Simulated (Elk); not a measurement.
# Doping ZnCu through the nuclear charge of Cu

The nuclei carry fractional charges, and the cell as many electrons: an alchemical model of alloying.

The cell is held:

```
cell (Å)
  2.9450 0.0000 0.0000
  0.0000 2.9450 0.0000
  0.0000 0.0000 2.9450
atom  nuclear charge  fractional position
  1  30.00  0.5000 0.5000 0.5000
  2  29.00  0.0000 0.0000 0.0000
```

The cell is entry 9008814 of the Crystallography Open Database, unrelaxed.

All numbers are PBE results (scalar-relativistic) from Elk 11.2.3 (with local patches), with a Γ-centred 11×11×11 k mesh, Fermi–Dirac smearing of 0.054 eV, R·Kmax = 7.5, lmax = 8, sphere radii Zn 2.28, Cu 2.28 bohr, no spin polarisation. Methods: all-electron APW+lo with Dirac cores.

Elk's basis wasn't converged run by run.

Atom 2 changes charge, and the electrons follow. A fractional atom takes the basis of the next heavier element. The Zn 3s level counts as depth below the Fermi level (valence top where gapped). N(EF) comes from the interpolated density of states, gaps from the mesh and a band path.

```tsv
charges	gap (eV)	N(EF), interpolated DOS (states/eV/atom)	sphere electrons − Z, atom 2	interstitial electrons	Zn 3s (eV)
28.50 (Ni–Cu)	0.00	0.41	-0.994	2.236	?
28.60 (Ni–Cu)	0.00	0.37	-0.993	2.234	126.08
28.90 (Ni–Cu)	0.00	0.29	-1.001	2.238	126.18
29.30 (Cu–Zn)	0.00	0.20	-1.038	2.260	?
host + 0.30 e on a uniform background	0.00	0.21	-0.915	2.366	126.97
```

**Question.** Give the missing entry: row "29.30 (Cu–Zn)", column "Zn 3s (eV)".

**Answer.** 126.68.

**Question.** What belongs in the row "28.50 (Ni–Cu)", column "Zn 3s (eV)"?

**Answer.** 125.99.

**Question.** One more run of the series gave gap (eV) = 0.00, N(EF), interpolated DOS (states/eV/atom) = 0.27, sphere electrons − Z, atom 2 = -1.007, interstitial electrons = 2.241, Zn 3s (eV) = 126.22. Which charges did it have?

**Answer.** 29.00 (Cu). Other candidates weren't computed, and some may come near.

**Question.** Test the rigid-band picture on the row 28.90 (Ni–Cu).

**Answer.** It removes 0.10 electrons a cell. With a mean N(EF) of 0.56 states/eV a cell, rigid bands would move the Fermi level by -0.18 eV. The Zn 3s level deepens by -0.04 eV. The two needn't agree, since the added charge also shifts the potential at the watched atom.

Run times: 6 timed runs behind this (inputs of 2 atoms) needed 20 to 22 s of wall time each (median 21 s), on one thread of Arm Neoverse V2. Launch command: `OMP_NUM_THREADS=1 elk`. The machines were shared with other jobs, which can slow a run.
